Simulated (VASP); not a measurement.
# ZrO2: single point with r2SCAN+rVV10

The system is ZrO2.

```
CELL_PARAMETERS angstrom
-2.00388 2.00388 5.33173
2.00388 -2.00388 5.33173
2.00388 2.00388 -5.33173
ATOMIC_POSITIONS crystal
Zr 0.00000 0.00000 0.00000
Zr 0.75000 0.25000 0.50000
O 0.79832 0.79832 0.00000
O 0.20168 0.20168 0.00000
O 0.95168 0.45168 0.50000
O 0.54832 0.04832 0.50000
```

Measurements of this composition are mostly on another form, of space group No. 14.

| Property | Result |
| --- | --- |
| Program | VASP 6.6.1 |
| Task | single point |
| Functional | r2SCAN |
| Dispersion | rVV10 |
| Potentials or basis | VASP PAW PBE potentials, release 64 (Zr_sv, O) |
| Cutoff | 520 eV |
| k mesh | 8 × 8 × 8 |
| Occupations | gaussian, width 0.02 eV |
| Spin | no spin polarisation |
| Dipole correction | no |
| Further INCAR settings | ALGO = Normal; EDIFF = 1e-06; NBANDS = 33 |

The pressure is 0.5 GPa. The largest force is 0.005 eV/Å. The band gap on the k mesh is 4.48 eV, indirect (least direct gap 4.70 eV).

Forces on the atoms (eV/Å):
```
Zr   0.000  0.000  0.000
Zr   0.000  0.000  0.000
O    0.000  0.000 -0.005
O    0.000  0.000  0.005
O    0.000  0.000  0.005
O    0.000  0.000 -0.005
```

Levels at points of the mesh, in eV from the valence-band top:
```
           k point  band 20  band 21  band 22  band 23  band 24  band 25  band 26  band 27  band 28  band 29
(0.00, 0.00, 0.00)    -0.75    -0.30    -0.30    -0.29    -0.29     4.48     5.59     6.11     6.98     6.98
(0.50, 0.00, 0.00)    -1.39    -1.37    -0.64    -0.54    -0.27     5.87     5.95     6.44     6.54     7.11
(0.50, 0.50, 0.00)    -2.12    -1.35    -1.35    -0.05    -0.05     5.88     5.88     6.09     6.09     8.01
(0.50, 0.50, 0.50)    -1.03    -0.62    -0.62     0.00     0.00     4.99     4.99     6.92     6.92     7.23
```

It took 13 min on 1 thread of Intel(R) Xeon(R) 6975P-C (Granite Rapids), with other jobs on the host, peak memory 0.81 GiB.

Caveat: the PAW data sets were made with another functional, which shifts forces and pressure a little. A k mesh can miss the band edges.
